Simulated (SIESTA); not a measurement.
**B2W under changes of volume**

One of the cells (8.030 Å³/atom); the others are scaled copies at fixed shape and fractional positions:

```
CELL_PARAMETERS angstrom
3.02000 0.00000 0.00000
-1.51000 2.61540 0.00000
0.00000 0.00000 3.05000
ATOMIC_POSITIONS crystal
W 0.00000 0.00000 0.00000
B 0.66667 0.33333 0.50000
B 0.33333 0.66667 0.50000
```

* Program: SIESTA 5.4.2
* Functional: LDA
* Potentials or basis: PseudoDojo 0.4 standard (LDA files)
* Basis: DZP (energy shift 0.003 Ry; two zetas on semicore shells)
* Grid cutoff: 800 Ry
* Energy shift: 0.003 Ry
* k mesh: 10 × 10 × 9
* Occupations: fermi-dirac, width 0.05 eV
* Spin: no spin polarisation

```csv
volume (Å³/atom),energy over the lowest point (meV/atom),pressure (GPa)
7.548,171.80,59.5
7.709,118.18,47.7
7.870,75.86,37.0
8.030,43.75,27.3
8.191,?,?
8.351,6.66,10.4
8.512,0.00,3.1
```

**Question.** What does the run at 8.191 Å³/atom give?

**Answer.** Energy over the lowest point 20.96 meV/atom; pressure 18.4 GPa.

Worked out: A Birch-Murnaghan fit of order 3 (a polynomial in V^(-2/3)) to the other rows has its minimum at 8.58 Å³/atom, just outside them, with B0 = V·E''(V) = 364 GPa and B' = 3.8 at fixed shape and positions, which overstates the stiffness. It gives 20.92 meV/atom at 8.191 Å³/atom, against the run's 20.96, and -dE/dV = 18.4 GPa, against 18.4.

Energies are extrapolated to zero smearing.

Caveats: short orbitals over semicore shells can move pressures by several GPa; the basis of atomic orbitals isn't converged, which shifts pressures, moduli and gaps.

Cost: 6 of the runs behind this (LDA single point; inputs of 3 atoms) needed 2.9 to 3.3 min of wall time each (median 3.1 min), on one thread of Arm Neoverse V1. Launch command of the longest: `siesta B2W.fdf > B2W.out 2>&1`. The hosts were shared with other jobs, which can slow a run.
